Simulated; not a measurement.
A plane-wave DFT run (scalar-relativistic PAW potentials unless the input names others): input and command.

```yaml
crystal:
  lattice:
    - [0.0, 2.1878447036, 2.1878447036]
    - [2.1878447036, 0.0, 2.1878447036]
    - [2.1878447036, 2.1878447036, 0.0]
  atoms:
    - { symbol: Ta, position: [0.5020427467, 0.5020427467, 0.5020427467] }
    - { symbol: "N", position: [-0.0263889968, -0.0263889968, -0.0263889968] }
basis:
  ecutwfc: 420
kpoints:
  mp_grid: { grid: [24, 24, 24] }
hamiltonian:
  xc: pbesol
scf:
  occupations: { method: methfessel_paxton, width: 2.0 }
  max_iter: 60
output:
  forces: true
  eigenvalues: true
  stress: true
```

```bash
dft run input.yaml --threads 2 --pin off --max-ram 5120MiB --backend cpu --events-out ev --progress --plain --runs-dir out
```

Abridged log:
```
Basis set: ecut = 420 eV, 411 PW (Γ), exchange–correlation on 48×48×48 points (8 copies of the dense FFT grid, shifted against one another)
Bands: 15, of which v1, the nominal top of the filled ones, is band 9 counted from 1 (8 counted from 0)
Symmetry: 6 space group operations
k-points: 1313 of 13824 (time reversal used)
SCF iter   1: F=—  HF=-10186.834262 eV  |F-HF|=—  |Δ(HF+E_count)|=         —  Δρ=1.84e-2  dr2=7.01e-2  ethr=1.77e-3  ⟨swp⟩=4.7  Hψ=94072  notcnv=0
SCF iter   2: F=—  HF=-10186.824456 eV  |F-HF|=—  |Δ(HF+E_count)|=   9.81e-3  S|Δr|=    0.00e0  Δρ=1.17e-2  dr2=3.16e-2  ethr=3.90e-4  ⟨swp⟩=1.0  Hψ=30199  notcnv=0
SCF iter   3: F=—  HF=-10186.816744 eV  |F-HF|=—  |Δ(HF+E_count)|=   7.71e-3  S|Δr|=    0.00e0  Δρ=1.11e-3  dr2=1.81e-4  ethr=1.75e-4  ⟨swp⟩=2.1  Hψ=24069  notcnv=0
SCF iter   4: F=—  HF=-10186.816628 eV  |F-HF|=—  |Δ(HF+E_count)|=   1.16e-4  S|Δr|=    0.00e0  Δρ=1.98e-4  dr2=9.35e-6  ethr=1.01e-6  ⟨swp⟩=2.2  Hψ=33017  notcnv=0
SCF iter   5: F=—  HF=-10186.816625 eV  |F-HF|=—  |Δ(HF+E_count)|=   3.02e-6  S|Δr|=    0.00e0  Δρ=2.83e-5  dr2=9.03e-8  ethr=5.56e-10  ⟨swp⟩=4.5  Hψ=106461  notcnv=0
SCF iter   6: F=-10186.816625 eV  HF=-10186.816625 eV  |F-HF|=3.46e-10  |Δ(HF+E_count)|=   2.03e-8  S|Δr|=    0.00e0  Δρ=8.44e-6  dr2=5.01e-9  ethr=5.01e-10  ⟨swp⟩=2.6  Hψ=70429  notcnv=0
SCF 1 converged in 6 iterations: F = -10186.816625 eV  dr2 = 5.01e-9
SCF converged after 6 iterations
Stability not checked: this state was not tested for a lower state beside it, because cold or Methfessel-Paxton smearing, or corrected tetrahedra, fill the levels in a way that the test cannot read (fill_not_monotonic; see scf.lower_state_search)
Free energy (F): -10186.816625 eV
Harris-Foulkes:  -10186.816625 eV  (|F-HF|=3.46e-10)
Internal energy: -10186.884161 eV  (E = F + TS)
E sigma→0 (E₀):  -10186.833509 eV
Entropy (-TS):   0.067536 eV (33.768 meV/atom)
Fermi energy:    21.789172 eV
--- Forces (eV/Å), atoms counted from 1 ---
  atom   1  Ta    -1.10681565    -1.10681565    -1.10681565
  atom   2  N      1.10682600     1.10682600     1.10682600
--- Stress (GPa, compression-positive) ---
        7.269142      -2.679336      -2.679336
       -2.679336       7.269142      -2.679336
       -2.679336      -2.679336       7.269142
  P = ⅓ Tr σ = 7.2691 GPa (72.691 kbar)
```

Question: Find the fault.

Answer: The fault is a smearing of electronvolts (scf.occupations: {"method": "gaussian", "width": 0.15} → {"method": "methfessel_paxton", "width": 2.0}, the first being the value of the sound run). Setting it back cures it. The run converged all the same, with an energy at zero smearing 9.26 meV/atom above the reference's, pressure 7.27 GPa, largest force 1.917 eV/Å, no gap on the mesh, so convergence alone doesn't show that an input is right. A reference run from the same start on usual settings converged with pressure 7.95 GPa, largest force 2.070 eV/Å, no gap on the mesh.

Time: 21 s on 2 threads of Arm Neoverse V1, on a shared host, peak memory 0.75 GiB.